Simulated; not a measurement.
A plane-wave DFT run (scalar-relativistic PAW potentials unless the input names others): input and command.

```yaml
crystal:
  lattice:
    - [7.0655778226, 0.0, 0.0]
    - [0.0, 7.0655778226, 0.0]
    - [0.0, 0.0, 3.6444907344]
  atoms:
    - { symbol: Zr, position: [0.174478644, 0.674478644, 0.5] }
    - { symbol: Zr, position: [0.825521356, 0.325521356, 0.5] }
    - { symbol: Zr, position: [0.325521356, 0.174478644, 0.5] }
    - { symbol: Zr, position: [0.674478644, 0.825521356, 0.5] }
    - { symbol: Zr, position: [0.0, 0.0, 0.0] }
    - { symbol: Zr, position: [0.5, 0.5, 0.0] }
    - { symbol: Si, position: [0.6223900172, 0.1223900172, 0.006859669] }
    - { symbol: Si, position: [0.3776099828, 0.8776099828, 0.006859669] }
    - { symbol: Si, position: [0.8776099828, 0.6223900172, 0.006859669] }
    - { symbol: Si, position: [0.1223900172, 0.3776099828, 0.006859669] }
basis:
  ecutwfc: 420
kpoints:
  mp_grid: { grid: [6, 6, 12] }
hamiltonian:
  xc: pbesol
scf:
  occupations: { method: fermi_dirac, width: 0.3 }
  n_extra_bands: 0
  max_iter: 80
output:
  forces: true
  eigenvalues: true
  stress: true
```

```bash
dft run input.yaml --threads 2 --pin off --max-ram 5120MiB --backend cpu --events-out ev --progress --plain --runs-dir out
```

Will this input run?

The program refuses it, because of too few bands (scf.n_extra_bands: not typed → 0). Also changed, but not at fault: scf.occupations: {"method": "gaussian", "width": 0.15} → {"method": "fermi_dirac", "width": 0.3}. With the sound run's settings it is accepted.

Abridged log:
```
Error: inconsistent input (scf.n_extra_bands, scf.occupations.method): n_bands = 44 leaves no empty band above the 44 bands per channel that the deck's 88 electrons occupy, and the occupations search for the Fermi level (a smearing at a finite width, or tetrahedra): a level found among occupied bands alone can fill a metal as an insulator; raise scf.n_extra_bands until at least 45 bands are solved (omitted, it auto-derives to 61) (see scf.n_extra_bands in the input reference)
```